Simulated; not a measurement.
Runs of the program on Ta2N. The structure is trigonal, space group P-3m1 (No. 164). The conventional cell has a = 3.113 Å, b = 3.113 Å, c = 4.870 Å, α = 90.00°, β = 90.00°, γ = 120.00°. Ta (site symmetry 3m) is surrounded by 3 N at 2.18 Å. N (site symmetry -3m) is surrounded by 6 Ta at 2.18 Å. The cell comes from a database or a generator and needn't be the stable form of this composition.

```tsv
task	level	cutoff (eV)	basis error allowed	pressure (GPa)	largest force (eV/Å)
band structure	PBEsol	337	0.002 eV/atom	-9.1	0.30
band structure	PBE	337	0.002 eV/atom	-1.2	0.01
single point	PBEsol	365	0.001 eV/atom	-9.1	0.30
band structure	LDA	337	0.002 eV/atom	-14.5	(a)
band structure	r2SCAN	337	0.002 eV/atom	-5.2	(b)
```

Alike in all rows: potentials or basis all-electron LAPW, scalar-relativistic; no spin polarisation; cell as given; k mesh 10 × 10 × 6; smearing fermi-dirac 0.05 eV.

Question: Fill in the values left out.

Answer: (a) 0.45; (b) 0.10.

Timing: 5 timed runs behind this (inputs of 3 atoms) took 17 to 47 s of wall time each (median 43 s), on 2 threads of Arm Neoverse V1 or Intel Xeon 6975P-C (Granite Rapids). The hosts were shared, so the times are rough. The program was a development build.
